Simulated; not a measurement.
A single-point calculation of a 6-atom cell of ZnS (R3m) from a materials database with the program, at the level r2SCAN. The geometry is the r2SCAN minimum.

The input:
```yaml
crystal:
  lattice:
    - [1.9034643333, 1.0989656452, 9.3548591394]
    - [-1.9034643333, 1.0989656452, 9.3548591394]
    - [0.0, -2.1979312904, 9.3548591394]
  atoms:
    - { symbol: Zn, position: [0.9999752234, 0.9999752234, 0.9999752234] }
    - { symbol: Zn, position: [0.2222749271, 0.2222749271, 0.2222749271] }
    - { symbol: Zn, position: [0.4445585037, 0.4445585037, 0.4445585037] }
    - { symbol: S, position: [0.0832701742, 0.0832701742, 0.0832701742] }
    - { symbol: S, position: [0.5278391406, 0.5278391406, 0.5278391406] }
    - { symbol: S, position: [0.3054080311, 0.3054080311, 0.3054080311] }
kpoints:
  mp_grid: { grid: [8, 8, 8] }
  band_path:
    path:
      - [0.0, 0.0, 0.0]
      - [-0.5, -0.5, -0.5]
      - [-0.5, -0.1758669768, -0.8241330232]
      - [-0.1758669768, 0.1758669768, -0.5]
      - [0.0, 0.0, -0.5]
      - [0.0, 0.3379334884, -0.3379334884]
      - [-0.3379334884, 0.0, -0.6620665116]
      - [-0.5, 0.0, -0.5]
    npoints: 1
hamiltonian:
  xc: r2scan
scf:
  occupations: { method: fixed }
  n_extra_bands: 5
output:
  forces: true
  stress: true
  eigenvalues: true
```

Command: `dft run input.yaml --threads 4 --pin off --max-ram 5529MiB --backend cpu --events-out ev --progress --plain --runs-dir out`. Wall time 18 s on 4 threads of Arm Neoverse V1, with other jobs on the host; peak host memory 0.73 GiB.

Question: What will the output look like, and what does it show?

Answer: Abridged output:
```
scf.n_extra_bands = 5 over 27 filled bands (N_el = 54.0): the run solves 32 bands
Functional definition: r2SCAN
  parameter k0 = 0.174
  parameter k1 = 0.065
  parameter a1 = 4.9479
  exchange = r2scan_x(k0 = k0, k1 = k1, a1 = a1)
  correlation = r2scan_c
Crystal: 6 atoms, lattice volume = 117.413 Å³
Basis set: ecut = 500 eV, 2951 PW (Γ), FFT grids on a1−a3, a2−a3, a3
Symmetry: 6 space group operations
Space group: R3m (ITA 160)
k-points: 65 of 512 (time reversal used)
preconditioner: auto → Resta (q_TF=auto, 2.397 Å⁻¹)  ε∞=6.1  [insulator: Δε(μ)=2.738 eV  ℏωp=25.2 eV]
NSCF: frozen V_eff on 8 k-points
SCF converged after 8 iterations
Free energy (F): -12700.341363 eV
Fermi energy:    5.627598 eV
--- Forces (eV/Å), atoms counted from 1 ---
  atom   1  Zn      0.00000      0.00000      0.00221
  atom   2  Zn      0.00000      0.00000      0.00263
  atom   3  Zn      0.00000      0.00000      0.00280
  atom   4  S       0.00000      0.00000    -0.00224
  atom   5  S       0.00000      0.00000    -0.00349
  atom   6  S       0.00000      0.00000    -0.00195
--- Stress (GPa, compression-positive) ---
        0.042401       0.000000       0.000000
        0.000000       0.042401       0.000000
        0.000000       0.000000       0.029976
  P = ⅓ Tr σ = 0.0383 GPa (0.383 kbar)
```
Iteration counts and the last digits belong to this one run.

Levels at the listed points, from bands.tsv (eV from the Fermi energy, bands near the gap, counted from 0):
```tsv
# k_distance	band_22	band_23	band_24	band_25	band_26	band_27	band_28	band_29	band_30
# fermi_ev = 5.627598
# [0, 0, 0] at k_distance = 0.000000
# [-0.5, -0.5, -0.5] at k_distance = 0.335825
# [-0.5, -0.1758669768, -0.8241330232] at k_distance = 1.405762
# [-0.1758669768, 0.1758669768, -0.5] at k_distance = 1.635742
# [0, 0, -0.5] at k_distance = 2.216265
# [0, 0.3379334884, -0.3379334884] at k_distance = 2.785285
# [-0.3379334884, 0, -0.6620665116] at k_distance = 3.010708
# [-0.5, 0, -0.5] at k_distance = 3.545677
# levels_relative_to = fermi_ev
0.000	-0.701	-0.701	-0.057	0.000	0.000	2.755	3.837	3.993	6.789
0.336	-0.916	-0.255	-0.255	-0.244	-0.244	3.675	3.830	3.980	6.739
1.406	-3.103	-2.517	-2.261	-1.738	-1.480	4.829	5.147	5.888	6.025
1.636	-3.103	-2.517	-2.261	-1.738	-1.480	4.829	5.147	5.888	6.025
2.216	-2.208	-2.003	-1.992	-1.333	-0.911	3.734	4.306	4.486	5.311
2.785	-3.103	-2.557	-2.162	-1.807	-1.481	4.785	5.370	5.476	6.356
3.011	-3.103	-2.557	-2.162	-1.807	-1.481	4.785	5.370	5.476	6.356
3.546	-2.314	-1.912	-1.311	-1.308	-1.304	3.758	4.015	4.729	5.359
```
In order the rows are Γ, T, H₂, H₀, L, S₀, S₂, F.

r2SCAN gives a direct gap of 2.76 eV at Γ. The mean stress is close to zero (0.04 GPa).

Spin-unpolarised throughout; all numbers are computed.
